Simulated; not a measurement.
CdS: the effect of functional

Crystal: CdS.

```
Cd S
1.0
     0.00000    2.78948    2.78948
     2.78948    0.00000    2.78948
     2.78948    2.78948    0.00000
Cd S
1 1
Cartesian
  0.0000 0.0000 0.0000
  2.7895 2.7895 2.7895
```

Measurements of this composition are mostly on another form, of space group No. 186.

The cell isn't the ideal one: volume scaled by 1.04.

Alike in all runs:

* Program: an electronic-structure code
* Task: single point
* Potentials or basis: all-electron LAPW, scalar-relativistic
* Basis error allowed: 0.001 eV/atom
* k mesh: 8 × 8 × 8
* Occupations: fermi-dirac, width 0.05 eV
* Spin: no spin polarisation

Question: One run gave: gap on the mesh 0.75 eV; pressure -4.8 GPa. Which functional did it use?
A. LDA
B. PBEsol
C. r2SCAN

Answer: C.

```csv
functional,cutoff,gap on the mesh (eV),pressure (GPa)
LDA,200 eV (chosen from the basis error),none,-8.9
PBEsol,199 eV (chosen from the basis error),0.14,-6.6
r2SCAN,199 eV (chosen from the basis error),0.75,-4.8
```

A k mesh can miss the band edges.

A gap of «none» marks a metal or a gap under the smearing width.

Runs at the PBE level aren't shown here.

Wall time of the runs with 2 atoms in the input: PBEsol single point, 3.1 s; LDA single point, 3.2 s; r2SCAN single point, 4.1 s. They ran on one thread of Intel Xeon 6975P-C (Granite Rapids). Each time covers all that its run computed. The hosts were shared with other jobs. The program was a development build.
